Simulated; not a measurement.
**Ti₃C₂: random displacements**

These are results of DFT PBEsol, scalar-relativistic, plane waves, PAW, not measurements. The runs took a 420 eV cutoff, a Γ-centred 18×18×4 mesh and Gaussian smearing (0.15 eV). No spin polarisation. Energies are free energies at this smearing, counted from the undisturbed cell; pressure is positive in compression.

Reference structure (relaxed at this level; it needn't be the usual structure):

```yaml
crystal:
  lattice:
    - [3.04209, 0.00000, 0.00000]
    - [-1.52104, 2.63453, 0.00000]
    - [0.00000, 0.00000, 14.98465]
  atoms:
    - { symbol: Ti, position: [0.33333, 0.66667, 0.84379] }
    - { symbol: Ti, position: [0.66667, 0.33333, 0.34379] }
    - { symbol: Ti, position: [0.66667, 0.33333, 0.15621] }
    - { symbol: Ti, position: [0.33333, 0.66667, 0.65621] }
    - { symbol: Ti, position: [0.00000, 0.00000, 0.00000] }
    - { symbol: Ti, position: [0.00000, 0.00000, 0.50000] }
    - { symbol: C, position: [0.66667, 0.33333, 0.91438] }
    - { symbol: C, position: [0.33333, 0.66667, 0.41438] }
    - { symbol: C, position: [0.66667, 0.33333, 0.58562] }
    - { symbol: C, position: [0.33333, 0.66667, 0.08562] }
```

After a displacement of all atoms with no net shift, the run gives ΔE = 23.0 meV/atom; stress (xx, yy, zz, yz, xz, xy; compression positive) (0.89, 0.54, 2.07, 0.12, -0.42, 0.07) GPa.

```
atom Fx (eV/Å) Fy Fz
 Ti1     -0.425  -0.259   0.846
 Ti2      0.324   0.170   0.224
 Ti3      0.176  -0.183   0.412
 Ti4      0.742   0.372   0.635
 Ti5      0.066   0.186  -1.047
 Ti6      1.126  -0.136  -0.078
  C7      0.635   0.362  -0.903
  C8     -0.565  -0.198  -0.794
  C9     -1.653  -0.238  -0.017
 C10     -0.426  -0.076   0.721
```

Problem. Which displacements (Å, in the unstrained cell) and strain were applied?

Solution.
```tsv
atom	ux	uy	uz
Ti1	0.02	0.01	-0.02
Ti2	-0.04	-0.01	0.01
Ti3	0.00	0.03	-0.03
Ti4	0.01	-0.03	-0.04
Ti5	-0.01	-0.01	0.04
Ti6	-0.04	0.01	-0.01
C7	-0.04	-0.03	0.05
C8	0.00	0.01	0.05
C9	0.09	0.01	-0.01
C10	0.02	0.01	-0.04
```
The cell is not strained.

Cost: 1 run of about 6.4 core-minutes, on Intel Xeon Platinum 8488C (Sapphire Rapids) (shared hosts).